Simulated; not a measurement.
# MgNi$_{3}$C (Pm-3m): electronic heat capacity and spin susceptibility from the density of states

Theory: DFT PBEsol, scalar-relativistic, plane waves, PAW.

Cutoff 420 eV; k points 10×10×10 on the computed 5-atom cell (Γ-centred); Gaussian smearing, width 0.10 eV; no spin polarisation.

Relaxed cell: Pm-3m, a = 3.772 Å, b = 3.772 Å, c = 3.772 Å, α = 90.00°, β = 90.00°, γ = 90.00°, 5 atoms in the primitive cell. Whether it is the stable form of this composition wasn't checked.

The density of states at the Fermi level is 3.769 states/eV in the cell of 5 atoms (1 formula unit; both spins, tetrahedra on a 15×15×15 mesh).

Question: What Sommerfeld coefficient and Pauli susceptibility does this give?

Answer: Per formula unit N(E_F) = 3.769 states/eV. γ = (π²/3) k_B² N(E_F) N_A = 2.357 mJ/(mol K²) per state/eV, so γ = 8.9 mJ/(mol K²), a mole of formula units. χ_P = μ_B² N(E_F) N_A = 3.23×10⁻⁵ emu/mol per state/eV gives 12.2×10⁻⁵ emu/mol. This is the bare band result: a measured γ of the same phase is as a rule larger by a factor 1 + λ from phonons and spin fluctuations, the spin part of χ is larger by the Stoner factor, and a measured χ also holds orbital and core terms. N(E_F) at one energy is sensitive to the mesh where the density of states has sharp peaks.

A ferromagnetic start lost its moments in a first run, so spin was left out; other magnetic orders weren't tried.

Cost: 1 run of about 1.1 core-minutes, on Arm Neoverse V2 (shared hosts).